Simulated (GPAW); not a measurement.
Nb3Sn in GPAW: the effect of target pressure

Crystal: Nb3Sn.

```
Sn Nb
1.0
     5.28210    0.00000    0.00000
     0.00000    5.28210    0.00000
     0.00000    0.00000    5.28210
Sn Nb
2 6
Cartesian
  2.6410 2.6410 2.6410
  0.0000 0.0000 0.0000
  0.0000 2.6410 1.3205
  0.0000 2.6410 3.9616
  2.6410 1.3205 0.0000
  3.9616 0.0000 2.6410
  2.6410 3.9616 0.0000
  1.3205 0.0000 2.6410
```

Alike in all runs:

```yaml
Program: GPAW 26.7.0
Task: relaxation of cell and atoms
Functional: PBEsol
Potentials_or_basis: PAW data sets generated in the run's folder for this functional
Cutoff: 600 eV
Basis: pw
k_mesh: 4 × 4 × 4
Occupations: fermi-dirac, width 0.05 eV
Spin: no spin polarisation
```

Each run relaxes the cell or the atoms first.

```tsv
target pressure	target pressure	relaxed volume (Å³/atom)
0 GPa	-	18.05
2 GPa	2 GPa	17.84
5 GPa	5 GPa	17.58
10 GPa	10 GPa	?
20 GPa	20 GPa	16.43
30 GPa	30 GPa	15.83
```

Q: What does the run with target pressure 10 GPa give?

A: Relaxed volume 17.16 Å³/atom.

Worked out: In Murnaghan's law V^(-B') rises as a straight line in P. The other rows fit best with B' = 3.3, V0 = 18.04 Å³/atom and B0 = 183 GPa, which gives 17.16 Å³/atom at 10 GPa, against the run's 17.16.

Caveats: the real-space grid changes only in steps as the cell moves.

Run times: 6 timed runs behind this (PBEsol cell relaxation; inputs of 8 atoms) took 4 to 6.8 min of wall time each (median 5.4 min), on one thread of Intel Xeon Platinum 8259CL (Skylake/Cascade Lake). The hosts were shared with other jobs, which can slow a run.
